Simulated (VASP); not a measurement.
# AlP (F-43m) in VASP: further runs

One crystal, AlP, is run at these levels: PBE0, LDA, PBE, PBEsol; tasks: single point, relaxation of cell and atoms.

Program: VASP 6.6.1. These are calculated values, not measurements. Logs are shortened: lines on timing, memory, paths and dates and some standing lists are left out, and cuts for length are marked.

## (1) Starting point

It takes space group F-43m (No. 216, cubic). Conventional cell: a = 5.451 Å, b = 5.451 Å, c = 5.451 Å, α = 90.00°, β = 90.00°, γ = 90.00°. P (site symmetry -43m) has 4 Al at 2.36 Å as nearest neighbours. Al (site symmetry -43m) has 4 P at 2.36 Å as nearest neighbours.

## (2) Single point, PBE0

The input, POSCAR:

```
AlP
1.0
    0.0000000000      2.7255000000      2.7255000000
    2.7255000000      0.0000000000      2.7255000000
    2.7255000000      2.7255000000      0.0000000000
P Al
1 1
Direct
    0.7500000000      0.7500000000      0.7500000000
    0.0000000000      0.0000000000      0.0000000000
```

The input, INCAR.step1:

```
ALGO     = Normal         # electronic algorithm
EDIFF    = 1E-5           # SCF threshold, eV
ENCUT    = 400            # plane-wave cutoff, eV
GGA      = PE             # functional
ISIF     = 2              # what is computed and relaxed
ISMEAR   = 0              # smearing method
LASPH    = T              # aspherical terms in the spheres
LCHARG   = F              # write CHGCAR
LREAL    = F              # projectors in reciprocal space
LWAVE    = T              # write WAVECAR
NBANDS   = 12             # bands
NELM     = 100            # most SCF steps
NKRED    = 1            
PREC     = Accurate       # precision mode
SIGMA    = 0.01           # smearing width, eV
```

The input, INCAR.step2:

```
AEXX     = 0.25           # exact-exchange fraction
ALGO     = Normal         # electronic algorithm
EDIFF    = 1E-6           # SCF threshold, eV
ENCUT    = 400            # plane-wave cutoff, eV
GGA      = PE             # functional
ISIF     = 2              # what is computed and relaxed
ISMEAR   = 0              # smearing method
ISTART   = 1            
LASPH    = T              # aspherical terms in the spheres
LCHARG   = F              # write CHGCAR
LHFCALC  = T              # exact exchange
LREAL    = F              # projectors in reciprocal space
LWAVE    = F              # write WAVECAR
NBANDS   = 12             # bands
NELM     = 100            # most SCF steps
NKRED    = 1            
PREC     = Accurate       # precision mode
PRECFOCK = Fast         
SIGMA    = 0.01           # smearing width, eV
```

The input, KPOINTS:

```
k-points
0
Gamma
  4 4 4
```

Potentials or basis: VASP PAW PBE potentials, release 64 (P, Al).

On the command line:

```console
cat potpaw_PBE.64/P/POTCAR potpaw_PBE.64/Al/POTCAR > POTCAR
cp INCAR.step1 INCAR
mpirun -np 1 vasp_std > vasp.out
cp INCAR.step2 INCAR
mpirun -np 1 vasp_std > vasp.out
```

OUTCAR:

```text
AEXX = 0.25
   EDIFF = 1E-6
   ENCUT = 400
   GGA = PE
   ISIF = 2
   ISMEAR = 0
   ISTART = 1
   LASPH = T
   LHFCALC = T
   LREAL = F
   NELM = 100
   NKRED = 1
   PREC = Accurate
   PRECFOCK = Fast

 Found      8 irreducible k-points:

 Following reciprocal coordinates:
            Coordinates               Weight
  0.000000  0.000000  0.000000      1.000000
  0.250000  0.000000  0.000000      8.000000
  0.500000  0.000000  0.000000      4.000000
  0.250000  0.250000  0.000000      6.000000
  0.500000  0.250000  0.000000     24.000000
 -0.250000  0.250000  0.000000     12.000000
   k-points           NKPTS =      8   k-points in BZ     NKDIM =     64   number of bands    NBANDS=     12
   number of dos      NEDOS =    301   number of ions     NIONS =      2
   total plane-waves  NPLWV =  21952
   dimension x,y,z NGX =    28 NGY =   28 NGZ =   28
   dimension x,y,z NGXF=    56 NGYF=   56 NGZF=   56
   ions per type =               1   1
   NGX,Y,Z   is equivalent  to a cutoff of  12.08, 12.08, 12.08 a.u.
   NGXF,Y,Z  is equivalent  to a cutoff of  24.15, 24.15, 24.15 a.u.
 SYSTEM =  unknown system
   PREC   = accura    normal or accurate (medium, high low for compatibility)
   ISTART =      1    job   : 0-new  1-cont  2-samecut
   ICHARG =      0    charge: 1-file 2-atom 10-const
   ISPIN  =      1    spin polarized calculation?
   LNONCOLLINEAR =      F non collinear calculations
   LSORBIT =      F    spin-orbit coupling
   LASPH  =      T    aspherical Exc in radial PAW
   ENCUT  =  400.0 eV  29.40 Ry    5.42 a.u.   6.29  6.29  6.29*2*pi/ulx,y,z
   NELM   =    100;   NELMIN=  2; NELMDL=  0     # of ELM steps
   EDIFF  = 0.1E-05   stopping-criterion for ELM
   LREAL  =      F    real-space projection
   EDIFFG = 0.1E-04   stopping-criterion for IOM
   NSW    =      0    number of steps for IOM
   IBRION =     -1    ionic relax: 0-MD 1-quasi-New 2-CG
   NFREE  =      0    steps in history (QN), initial steepest desc. (CG)
   ISIF   =      2    stress and relaxation
   ISYM   =      3    0-nonsym 1-usesym 2-fastsym
   POTIM  = 0.5000    time-step for ionic-motion
   TEBEG  =    0.0;   TEEND  =   0.0 temperature during run
   PSTRESS=    0.0 pullay stress
   NELECT =       8.0000    total number of electrons
   NUPDOWN=      -1.0000    fix difference up-down
   EMIN   =  10.00;   EMAX   =-10.00  energy-range for DOS
   EFERMI =   0.00;   METHOD = LEGACY
   ISMEAR =     0;   SIGMA  =   0.01  broadening in eV -4-tet -1-fermi 0-gaus
   EFERMI_NEDOS =   21; number of points for ismear=-14 and -15
   IALGO  =     38    algorithm
   IMIX   =      1    mixing-type and parameters
     AMIX     =   0.40;   BMIX     =  1.00
     AMIX_MAG =   1.60;   BMIX_MAG =  1.00
  volume/ion in A,a.u.               =      20.25       136.63
  Fermi-wavevector in a.u.,A,eV,Ry     =   0.953488  1.801831 12.369596  0.909140
  Thomas-Fermi vector in A             =   2.082148
   LORBIT       =      0    0 simple, 1 ext, 2 COOP (PROOUT), +10 PAW based schemes
   GGA     = PE    functional components
   LHFCALC =     T    Hartree Fock is set to
   PRECFOCK=fast      Normal, Fast or Accurate (Low or Medium for compatibility)
   ENCUT4O =  -1.0   cutoff for four orbital integrals eV
   NKREDX  =     1    reduce k-point grid by
   NKREDY  =     1    reduce k-point grid by
   NKREDZ  =     1    reduce k-point grid by
   AEXX    =    0.2500 exact exchange contribution
   HFSCREEN=    0.0000 screening length (either q_TF or 0.3 A-1)
   HFSCREENC=   0.0000 screening length for correlation (either q_TF or 0.3 A-1)
   ENCUTFOCK=  -1.0 apply spherical cutoff to Coloumb kernel
   IVDW    =     0    specifies the selected vdW correction
   LEPSILON=     F    determine dielectric tensor
   LRPA    =     F    only Hartree local field effects (RPA)
 non-spin polarized calculation
 Gauss-broadening in eV      SIGMA  =   0.01
  energy-cutoff  :      400.00
  volume of cell :       40.49
 maximum number of plane-waves:       754
 NGX is ok and might be reduce to    28
  NGX = 14; NGY = 14; NGZ = 14

 number of electron       8.0000000 magnetization

 Free energy of the ion-electron system (eV)
  ---------------------------------------------------
  ext. energy  EPLUGINS =         0.00000000
  ---------------------------------------------------
  free energy    TOTEN  =       -12.85082519 eV

  energy without entropy =      -12.85082519  energy(sigma->0) =      -12.85082519

 E-fermi :   3.8384     XC(G=0):  -7.3012

 val. band max:        3.7722006416   @ k =   0.0000   0.0000   0.0000
 cond. band min:       6.7775172494   @ k =   0.5000   0.5000   0.0000
 fundamental gap:      3.0053166078
 Fermi energy:         3.8383868008

 k-point     1 :       0.0000    0.0000    0.0000
  band No.  band energies     occupation
      1      -9.0665      2.00000
      2       3.7722      2.00000
      3       3.7722      2.00000
      4       3.7722      2.00000
      5       8.8194      0.00000
      6      10.0381      0.00000
      7      10.0381      0.00000
      8      10.0381      0.00000
      9      14.5790      0.00000
     10      14.5790      0.00000
     11      15.9379      0.00000
     12      18.0140      0.00000

 k-point     2 :       0.2500    0.0000    0.0000
  band No.  band energies     occupation
      1      -8.3314      2.00000
      2       0.2843      2.00000
      3       3.2860      2.00000
      4       3.2860      2.00000
      5       8.7646      0.00000
      6      10.6716      0.00000
      7      10.6716      0.00000
      8      12.6025      0.00000
      9      14.0070      0.00000
     10      14.0070      0.00000
     11      15.9916      0.00000
     12      19.5419      0.00000
[... 46 lines left out ...]
 k-point     6 :      -0.2500    0.2500    0.0000
  band No.  band energies     occupation
      1      -7.3191      2.00000
      2      -1.0409      2.00000
      3       0.6626      2.00000
      4       2.8461      2.00000
      5       9.1883      0.00000
      6      11.6230      0.00000
      7      11.8301      0.00000
      8      12.2881      0.00000
      9      13.2532      0.00000
     10      17.0016      0.00000
     11      19.2094      0.00000
     12      19.6333      0.00000

 [... further k-points ...]

------------------------ aborting loop because EDIFF is reached ----------------------------------------

  FORCE on cell =-STRESS in cart. coord.  units (eV):
  Direction    XX          YY          ZZ          XY          YZ          ZX
  --------------------------------------------------------------------------------------
  -------------------------------------------------------------------------------------
  Total        0.3089545      0.3089545      0.3089545      0.0000000      0.0000000     -0.0000000
  in kB       12.2246543     12.2246543     12.2246543      0.0000000      0.0000000     -0.0000000
  external PRESSURE =      12.2246543 kB  Pullay stress =       0.0000000 kB

 VOLUME and BASIS-vectors are now :
 -----------------------------------------------------------------------------
  energy-cutoff  :      400.00
  volume of cell :       40.49
      direct lattice vectors                 reciprocal lattice vectors
     0.000000000  2.725500000  2.725500000    -0.183452578  0.183452578  0.183452578
     2.725500000  0.000000000  2.725500000     0.183452578 -0.183452578  0.183452578
     2.725500000  2.725500000  0.000000000     0.183452578  0.183452578 -0.183452578

 POSITION                                       TOTAL-FORCE (eV/Angst)
 -----------------------------------------------------------------------------------
      4.08825      4.08825      4.08825         0.000000      0.000000      0.000000
      0.00000      0.00000      0.00000        -0.000000     -0.000000     -0.000000
 -----------------------------------------------------------------------------------
    total drift:                               -0.000001      0.000000      0.000000

  FREE ENERGIE OF THE ION-ELECTRON SYSTEM (eV)
  ---------------------------------------------------
  free  energy   TOTEN  =       -12.8508251881 eV

  energy  without entropy=      -12.8508251881  energy(sigma->0) =      -12.85082519
```

OUTCAR.step1:

```text
EDIFF = 1E-5
   ENCUT = 400
   GGA = PE
   ISIF = 2
   ISMEAR = 0
[... 203 lines left out ...]
 -----------------------------------------------------------------------------------
      4.08825      4.08825      4.08825         0.000000      0.000000      0.000000
      0.00000      0.00000      0.00000        -0.000000     -0.000000     -0.000000
 -----------------------------------------------------------------------------------
    total drift:                                0.000000      0.000000      0.000000

  FREE ENERGIE OF THE ION-ELECTRON SYSTEM (eV)
  ---------------------------------------------------
  free  energy   TOTEN  =       -10.2701774062 eV

  energy  without entropy=      -10.2701774062  energy(sigma->0) =      -10.27017741
```

OSZICAR.step1:

```text
N       E                     dE             d eps       ncg     rms          rms(c)
DAV:   1     0.762662796346E+01    0.76266E+01   -0.27651E+03   208   0.413E+02
DAV:   2    -0.100700827275E+02   -0.17697E+02   -0.17154E+02   260   0.764E+01
DAV:   3    -0.106449762792E+02   -0.57489E+00   -0.57411E+00   264   0.127E+01
DAV:   4    -0.106493495342E+02   -0.43733E-02   -0.43728E-02   224   0.138E+00
DAV:   5    -0.106494198700E+02   -0.70336E-04   -0.70335E-04   244   0.162E-01    0.458E+00
DAV:   6    -0.103172562450E+02    0.33216E+00   -0.61431E-01   212   0.277E+00    0.295E+00
DAV:   7    -0.102691447516E+02    0.48111E-01   -0.23307E-01   220   0.185E+00    0.149E+00
DAV:   8    -0.102700621909E+02   -0.91744E-03   -0.16063E-02   212   0.584E-01    0.222E-01
DAV:   9    -0.102699918823E+02    0.70309E-04   -0.77293E-04   208   0.143E-01    0.943E-02
DAV:  10    -0.102701627402E+02   -0.17086E-03   -0.21935E-04   212   0.712E-02    0.139E-02
DAV:  11    -0.102701760521E+02   -0.13312E-04   -0.26756E-05   216   0.247E-02    0.850E-03
DAV:  12    -0.102701774062E+02   -0.13541E-05   -0.20340E-06   128   0.783E-03
   1 F= -.10270177E+02 E0= -.10270177E+02  d E =-.129078E-23
```

Run time: 25 s. Hardware: 1 thread of AMD EPYC 9R45 (Zen 5), shared host; peak memory 0.11 GiB.

These settings aren't checked as converged: the numbers below hold their error.

What came out:

```yaml
Free_energy: -12.8508 eV
Pressure: 1.2 GPa
Band_gap_on_the_k_mesh: 3.01 eV, indirect (least direct gap 5.05 eV)
```

Caveat: the k mesh is coarse (spacing up to 0.50 Å⁻¹), so the values aren't converged, least of all with exact exchange; the PAW data sets were made with another functional, which shifts forces and pressure a little.

## (3) Relaxation of cell and atoms, LDA

The input, INCAR:

```
SYSTEM = AlP
  PREC = Accurate
  ENCUT = 600
  EDIFF = 1E-6
  ISMEAR = 0
  SIGMA = 0.02
  LREAL = .False.
  LASPH = .True.
  NELM = 60
  ALGO = Fast
  ISIF = 3
  LWAVE = .False.
  LCHARG = .False.
  GGA = CA
  IBRION = 2
  NSW = 60
  EDIFFG = -0.005
```

The input, KPOINTS:

```
Automatic mesh
0
Gamma
  8 8 8
  0 0 0
```

POSCAR is that of step 2.

Potentials or basis: VASP PAW LDA potentials, release 64 (P, Al).

On the command line:

```console
cat potpaw_LDA.64/P/POTCAR potpaw_LDA.64/Al/POTCAR > POTCAR
mpirun -np 1 vasp_std > vasp.out
```

It took 9.6 s on 1 thread of Intel Xeon Platinum 8488C (Sapphire Rapids), shared host; peak memory 0.15 GiB.

Results (log left out):

```yaml
Free_energy: -11.4126 eV
Relaxed_volume: 20.07 Å³/atom
Relaxed_cell: a = 3.843 Å, b = 3.843 Å, c = 3.843 Å, α = 60.00°, β = 60.00°, γ = 60.00°
Space_group_after_relaxing_to_0.05_Å: F-43m (No. 216)
Energy_gained_by_relaxing: 0.4 meV/atom
Ionic_steps: 3
Pressure_after_relaxing: 0.0 GPa
Band_gap_on_the_k_mesh: 1.42 eV, indirect (least direct gap 3.24 eV)
```

The path:
| step | energy change (eV) | largest force (eV/Å) | pressure (GPa) | volume (Å³) |
| --- | --- | --- | --- | --- |
| 1 | 0.0000 | 0.0000 | -0.75 | 40.49 |
| 2 | -0.0006 | 0.0000 | 0.46 | 39.94 |
| 3 | -0.0009 | 0.0000 | 0.01 | 40.14 |

Final structure:
```yaml
crystal:
  lattice:
    - [0.00000, 2.71752, 2.71752]
    - [2.71752, 0.00000, 2.71752]
    - [2.71752, 2.71752, 0.00000]
  atoms:
    - { symbol: P, position: [0.75000, 0.75000, 0.75000] }
    - { symbol: Al, position: [0.00000, 0.00000, 0.00000] }
```

Levels at points of the mesh, in eV from the valence-band top:
```tsv
k point	band 1	band 2	band 3	band 4	band 5	band 6	band 7	band 8
(0.00, 0.00, 0.00)	-11.58	0.00	0.00	0.00	3.24	4.49	4.49	4.49
(0.50, 0.00, 0.00)	-9.85	-5.64	-0.78	-0.78	2.72	4.74	4.74	8.11
(0.50, 0.50, 0.00)	-9.17	-5.40	-2.15	-2.15	1.42	2.33	11.00	11.00
```

## (4) Single point, PBE

The input, INCAR:

```
PREC = Accurate
ENCUT = 450
EDIFF = 1E-6
ISMEAR = 0
SIGMA = 0.02
LREAL = False
LASPH = True
NELM = 60
ALGO = Normal
ISIF = 2
LWAVE = False
LCHARG = False
GGA = PE
```

The input, KPOINTS:

```
regular mesh
0
Gamma
  4 4 4
```

POSCAR is that of step 3.

Potentials or basis: VASP PAW PBE potentials, release 64 (P_GW, Al_GW).

On the command line:

```console
cat potpaw_PBE.64/P_GW/POTCAR potpaw_PBE.64/Al_GW/POTCAR > POTCAR
mpirun -np 1 vasp_std > vasp.out
```

It took 4.2 s on 1 thread of Intel Xeon Platinum 8488C (Sapphire Rapids), shared host; peak memory 0.15 GiB.

It converged, with:

```
Free energy            : -10.2739 eV
Pressure               : 3.0 GPa
Band gap on the k mesh : 1.55 eV, indirect (least direct gap 3.34 eV)
```

Levels at points of the mesh, in eV from the valence-band top:
```tsv
k point	band 1	band 2	band 3	band 4	band 5	band 6	band 7	band 8
(0.00, 0.00, 0.00)	-11.54	0.00	0.00	0.00	3.34	4.54	4.54	4.54
(0.50, 0.00, 0.00)	-9.84	-5.57	-0.77	-0.77	2.82	4.79	4.79	8.28
(0.50, 0.50, 0.00)	-9.17	-5.34	-2.12	-2.12	1.55	2.45	11.09	11.09
```

Caveat: the k mesh is coarse (spacing up to 0.50 Å⁻¹), so the values aren't converged. Expect the measured gap to be larger: semilocal functionals such as PBE lack the derivative discontinuity.

## (5) Single point, PBEsol (grid = ENCUT=350 dk=0.9 cell=2x2x1 ISMEAR=0 SIGMA=0.05 LREAL=Auto EDIFF=1e-06)

The input, INCAR:

```
SYSTEM = AlP
PREC = Accurate
ENCUT = 350
EDIFF = 1E-6
ISMEAR = 0
SIGMA = 0.05
LREAL = Auto
LASPH = .TRUE.
NELM = 120
ALGO = Fast
ISIF = 2
LWAVE = .FALSE.
LCHARG = .FALSE.
GGA = PS
NBANDS = 24
```

The input, KPOINTS:

```
Automatic mesh
0
G
  3 3 3
  0 0 0
```

The input, POSCAR:

```
AlP
1.0
    0.0000000000      5.4510000000      5.4510000000
    5.4510000000      0.0000000000      5.4510000000
    2.7255000000      2.7255000000      0.0000000000
Al P
4 4
Direct
    0.3750000000      0.3750000000      0.7500000000
    0.0000000000      0.0000000000      0.0000000000
    0.5000000000      0.0000000000      0.0000000000
    0.5000000000      0.5000000000      0.0000000000
    0.3750000000      0.8750000000      0.7500000000
    0.8750000000      0.3750000000      0.7500000000
    0.8750000000      0.8750000000      0.7500000000
    0.0000000000      0.5000000000      0.0000000000
```

Potentials or basis: VASP PAW PBE potentials, release 64 (Al, P).

On the command line:

```console
cat potpaw_PBE.64/Al/POTCAR potpaw_PBE.64/P/POTCAR > POTCAR
mpirun -np 1 vasp_std > vasp.out
```

Run time: 72 s. Hardware: 1 thread of Intel Xeon Platinum 8375C at 2.90GHz (Ice Lake), shared host; peak memory 0.2 GiB.

The run converged, but some of its settings lie outside the range that counts as converged, so its numbers aren't taken as properties of the crystal.

Results:

| Item | Value |
| --- | --- |
| Free energy | -39.4890 eV |
| Pressure | 3.9 GPa |
| Largest force | 2.080 eV/Å |
| Band gap on the k mesh | none (metal or under the smearing width) |

Caveat: the k mesh is coarse (spacing up to 0.67 Å⁻¹), so the values aren't converged; the PAW data sets were made with another functional, which shifts forces and pressure a little.

## (6) Single point, PBEsol (grid = ENCUT=350 dk=0.6 cell=2x2x1 ISMEAR=0 SIGMA=0.05 LREAL=Auto EDIFF=1e-06)

INCAR is that of step 5.

The input, KPOINTS:

```
Automatic mesh
0
G
  4 4 4
  0 0 0
```

POSCAR is that of step 5.

Potentials or basis: VASP PAW PBE potentials, release 64 (Al, P).

On the command line:

```console
cat potpaw_PBE.64/Al/POTCAR potpaw_PBE.64/P/POTCAR > POTCAR
mpirun -np 1 vasp_std > vasp.out
```

Wall time 2.9 min (1 thread of Intel Xeon Platinum 8375C at 2.90GHz (Ice Lake), shared host); peak memory 0.22 GiB.

The run converged, but some of its settings lie outside the range that counts as converged, so its numbers aren't taken as properties of the crystal.

Results:

```
Free energy            : -39.4395 eV
Pressure               : 3.7 GPa
Largest force          : 1.903 eV/Å
Band gap on the k mesh : none (metal or under the smearing width)
```

Caveat: the k mesh is coarse (spacing up to 0.50 Å⁻¹), so the values aren't converged; the PAW data sets were made with another functional, which shifts forces and pressure a little.

## (7) For comparison

An earlier run on the cell as given: functional PBE; potentials or basis VASP PAW PBE potentials, release 64 (P, Al); cutoff 520 eV; k mesh 8 × 8 × 8; occupations fermi-dirac, width 0.05 eV; no spin polarisation.

* Pressure: 2.6 GPa
* Band gap on the k mesh: 1.57 eV, indirect (least direct gap 3.35 eV)

## (8) Summary

```tsv
task	level	potentials or basis	cell	k mesh	cutoff (eV)	smearing	ladder	mesh quality	gap on the mesh (eV)	pressure (GPa)
relaxation of cell and atoms	LDA	VASP PAW LDA potentials, release 64 (P, Al)	relaxed	8 × 8 × 8	600	gaussian 0.02 eV	gaps	not flagged	1.42	0.0
single point	PBE	VASP PAW PBE potentials, release 64 (P_GW, Al_GW)	as given	4 × 4 × 4	450	gaussian 0.02 eV	-	coarse	1.55	3.0
single point	PBE	VASP PAW PBE potentials, release 64 (P, Al)	as given	8 × 8 × 8	520	fermi-dirac 0.05 eV	-	not flagged	1.57	2.6
```

Alike in all rows: no spin polarisation.

Caveats: some runs use coarse meshes.

Total energies depend on the potentials used, so only differences within one code and one set of settings carry meaning.
